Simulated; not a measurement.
Density of states of a Ni2Ge cell (a crystal with Ge and Ni atoms exchanged, relaxed), per eV and atom, broadened by Gaussian smearing of width 0.1 eV and averaged over bins of 0.4 eV, from 8 eV under the Fermi level at most up to where the solved bands end.

Level of theory: DFT PBE, scalar-relativistic, plane waves, PAW.

Plane waves to 420 eV, a k mesh through Γ of 5×5×5 on the computed 24-atom cell and Gaussian smearing (0.10 eV); no spin polarisation.

```xyz
24
Lattice="4.9354 -4.2129 -0.5986 -5.0184 -4.3245 0.3936 0.6999 -0.1943 -7.2696" Properties=species:S:1:pos:R:3 pbc="T T T"
Ni    1.2815   -1.2903   -4.2953
Ni    1.0731   -5.6570   -4.8878
Ni    3.9177   -3.2154   -2.8035
Ni   -1.2486   -3.2298   -3.1595
Ni   -0.8096   -4.6905   -6.6867
Ge    3.9492   -4.7182   -0.5571
Ni    2.0882   -3.0871   -0.6791
Ge   -3.5744   -3.5886   -0.4805
Ni   -2.1621   -5.3482   -1.7552
Ge    2.7804   -5.3100   -3.2635
Ni    2.5095   -3.5465   -5.1327
Ni   -2.7008   -3.5743   -5.2692
Ni    0.2639   -1.3083   -1.8411
Ni    0.5896   -5.6017   -2.1052
Ge   -0.1833   -7.7348   -4.9839
Ge    0.0898   -3.4274   -5.0062
Ge   -2.6870   -5.9276   -6.0094
Ge    1.9416   -5.3619   -7.0292
Ni    0.1537   -6.9112   -7.2900
Ge   -0.3152   -3.5084   -1.1225
Ni   -1.2573   -5.5675   -4.0829
Ni    3.7756   -5.6471   -5.6316
Ni    1.3743   -3.3473   -2.9496
Ni   -3.5358   -3.4297   -2.7357
```

```csv
E − E_F (eV),total,Ni 3d,Ge 4p,Ni 4s,Ge 4s
-7.85,0.082,0.012,0.013,0.006,0.049
-7.45,0.004,0.001,0.001,0.000,0.002
-7.05,0.000,0.000,0.000,0.000,0.000
-6.65,0.035,0.003,0.015,0.013,0.003
-6.25,0.233,0.026,0.113,0.075,0.015
-5.85,0.273,0.044,0.138,0.069,0.018
-5.45,0.349,0.075,0.174,0.073,0.022
-5.05,0.362,0.101,0.168,0.065,0.022
-4.65,0.414,0.150,0.178,0.061,0.019
-4.25,0.493,0.221,0.186,0.061,0.016
-3.85,0.648,0.364,0.204,0.056,0.013
-3.45,0.906,0.612,0.201,0.065,0.011
-3.05,1.239,0.984,0.147,0.066,0.011
-2.65,1.890,1.661,0.118,0.050,0.012
-2.25,1.982,1.764,0.119,0.035,0.012
-1.85,2.039,1.868,0.093,0.025,0.011
-1.45,2.070,1.937,0.070,0.020,0.011
-1.05,2.129,2.008,0.059,0.021,0.013
-0.65,2.046,1.914,0.066,0.024,0.019
-0.25,1.128,0.965,0.088,0.027,0.029
0.15,0.596,0.420,0.101,0.027,0.029
0.55,0.415,0.241,0.105,0.026,0.024
0.95,0.420,0.202,0.134,0.033,0.028
1.35,0.338,0.137,0.124,0.028,0.026
```

The columns after the total are the largest Löwdin projections on the valence shells of the potentials, so they needn't add up, and the weight of a shell that a potential lacks goes to other orbitals. The cell has no gap on the mesh.

Cost: 2 runs of about 39 core-minutes in all (earlier runs that led there not counted), on Arm Neoverse V2 (shared hosts).